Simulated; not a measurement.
# One structure type, several compounds

Method: DFT, r2SCAN, all-electron LAPW, scalar-relativistic.

All compounds have space group P6_3/mmc with 2 atoms in the primitive cell. V0, B0 and B0′ come from third-order Birch–Murnaghan fits to pressures at five volumes, with shape and internal coordinates held; prototypes and MP cells needn't be known phases. No run is spin-polarised.

Spin–orbit coupling is left out, though it moves levels of the heavy atoms by tenths of an eV or more.

Pb: Pb 2c (0.333 0.667 0.250); shape as in a = 3.47 Å, b = 3.47 Å, c = 6.00 Å, α = 90.00°, β = 90.00°, γ = 120.00°; MP-relaxed cell mp-20745; 14×14×7 mesh, smearing 0.03 eV; no spin
Sb: Sb 2c (0.333 0.667 0.250); shape as in a = 3.35 Å, b = 3.35 Å, c = 5.47 Å, α = 90.00°, β = 90.00°, γ = 120.00°; MP-relaxed cell mp-80; 13×13×7 mesh, smearing 0.05 eV; no spin
Re: Re 2c (0.333 0.667 0.250); shape as in a = 2.77 Å, b = 2.77 Å, c = 4.47 Å, α = 90.00°, β = 90.00°, γ = 120.00°; MP-relaxed cell mp-8; 14×14×8 mesh, smearing 0.08 eV; no spin
Li: Li 2c (0.333 0.667 0.250); shape as in a = 3.01 Å, b = 3.01 Å, c = 5.11 Å, α = 90.00°, β = 90.00°, γ = 120.00°; MP-relaxed cell mp-10173; 14×14×7 mesh, smearing 0.05 eV; no spin
Os: Os 2c (0.333 0.667 0.250); shape as in a = 2.75 Å, b = 2.75 Å, c = 4.33 Å, α = 90.00°, β = 90.00°, γ = 120.00°; MP-relaxed cell mp-49; 15×15×9 mesh, smearing 0.05 eV; no spin
N: N 2d (0.667 0.333 0.250); shape as in a = 2.52 Å, b = 2.52 Å, c = 2.45 Å, α = 90.00°, β = 90.00°, γ = 120.00°; MP-relaxed cell mp-1061298; 16×16×15 mesh, smearing 0.05 eV; no spin

| compound | V0 (Å³/atom) | B0 (GPa) | B0′ |
| --- | --- | --- | --- |
| Pb | 31.25 | 44 | 4.1 |
| Sb | 27.05 | 60 | 5.0 |
| Re | ? | ? | 4.4 |
| Li | 20.98 | 13 | 3.4 |
| Os | 14.01 | 427 | 4.8 |
| N | 6.92 | ? | 3.6 |

(1) Give the missing entry: row "N", column "B0 (GPa)".

(2) Give the missing entry: row "Re", column "B0 (GPa)".

(3) Fill in "V0 (Å³/atom)" for the row "Re".

Results:

(1) 210.

(2) 388.

(3) 14.70.

Run times: 30 timed runs behind this (inputs of 2 atoms) took 1.4 s to 3.7 min of wall time each (median 34 s), on one thread of various Arm Neoverse and Intel Xeon processors (where recorded). Launch command of the longest: `dft run input.yaml --threads 1 --pin off --max-ram 2048MiB --backend cpu --events-out ev --progress --plain --runs-dir out`. Some hosts were shared with other jobs. The program was a development build.
